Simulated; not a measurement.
The elements of this relaxed crystal are hidden behind letters.

```
lattice vectors (Å)
   3.5316    0.0000    0.0000
   0.0000    3.5316    0.0000
   0.0000    0.0000    6.1122
fractional positions
X 0.5000 0.0000 0.5000
X 0.0000 0.5000 0.0000
Z 0.0000 0.0000 0.7500
Z 0.0000 0.0000 0.2500
```

Method: DFT PBE, scalar-relativistic, plane waves, PAW. Plane waves to 420 eV, a 10×10×6 mesh through Γ for the 4-atom cell and 0.02 eV Gaussian smearing; no spin polarisation.

* Space group: P4_2/mmc (No. 131)
* Conventional cell: a = 3.532 Å, c = 6.112 Å
* Volume per atom: 19.06 Å³
* Density: 9.90 g/cm³
* Formation energy: −0.436 eV/atom
* Gap on the 10×10×6 mesh of the 4-atom cell: 0.42 eV

Energies are uncorrected and count from the elements' standard states at the same level.

Problem. X is a d-block element of period 6 and Z is a p-block element of period 3. Which elements are they?

Solution. X = Pt, Z = S, so the formula is PtS. Density times volume gives a mean mass of 9.90 × 19.06/1.6605 = 113.6 u per atom, and this set has 113.6 u. Among the elements that the hints allow, noble gases aside, only these give it. Pt is surrounded by 4 S at 2.34 Å; around S lie 4 Pt at 2.34 Å.

Spin–orbit coupling, which can matter for Pt, is left out. Kohn–Sham gaps at this level usually fall short of measured ones. A later test with randomly moved atoms came back to the same energy, though modes that don't fit the test's cell weren't probed.

Wall-clock times with 4 atoms in the input, where recorded: PBE single point, 2.6 s; PBE cell relaxation, 34 s. They ran on one thread of Arm Neoverse V2. Launch command: `dft run input.yaml --threads 1 --pin off --max-ram 2560MiB --backend cpu --events-out ev --progress --plain --runs-dir out`. The times give a sense of scale, and aren't a controlled comparison. The hosts were shared with other jobs. The program was a development build.
